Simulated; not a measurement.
## Compressing Y2In

All numbers below come from DFT r2SCAN, scalar-relativistic, plane waves, PAW. Settings: 500 eV cutoff, 12×12×6 k-mesh, Gaussian smearing of 0.10 eV, no spin polarisation.

Starting point, cell and atoms relaxed:

```xyz
6
Lattice="5.3911 0.0000 0.0000 -2.6955 4.6688 0.0000 0.0000 0.0000 6.7783" Properties=species:S:1:pos:R:3 pbc="T T T"
Y     0.0000    3.1125    5.0837
Y     2.6955    1.5563    1.6946
Y     0.0000    0.0000    0.0000
Y     0.0000    0.0000    3.3891
In    0.0000    3.1125    1.6946
In    2.6955    1.5563    5.0837
```

Cell and atoms are relaxed at each pressure within the symmetry of the start, at zero temperature, so transitions that lower the symmetry aren't seen. The k-mesh given is that at zero pressure and may differ at others. a, b and c are the lengths of the cell vectors above. ΔH is E + PV over the energy at zero pressure.

| P (GPa) | V (Å³/atom) | V/V0 | a (Å) | b (Å) | c (Å) | ΔH (eV/atom) |
| --- | --- | --- | --- | --- | --- | --- |
| -3 | 30.18 | 1.061 | 5.490 | 5.490 | 6.936 | -0.548 |
| 0 | 28.43 | 1.000 | 5.391 | 5.391 | 6.778 | 0.000 |
| 3 | 27.10 | 0.953 | 5.312 | 5.312 | 6.653 | 0.519 |
| 8 | 25.36 | 0.892 | 5.208 | 5.208 | 6.477 | 1.337 |
| 15 | 23.58 | 0.829 | 5.094 | 5.094 | 6.297 | 2.404 |
| 30 | 20.99 | 0.738 | 4.914 | 4.914 | 6.021 | 4.480 |
| 60 | 17.95 | 0.631 | 4.678 | 4.678 | 5.680 | 8.098 |

Run times: 7 of the runs behind this (inputs of 6 atoms) took 2.9 to 5.4 min of wall time each (median 4.1 min), on one thread of Arm Neoverse V1. Of these: r2SCAN cell relaxation, 2.9 min. Launch command: `dft run input.yaml --threads 1 --pin off --max-ram 2560MiB --backend cpu --events-out ev --progress --plain --runs-dir out`. The hosts were shared, and the program was a development build.
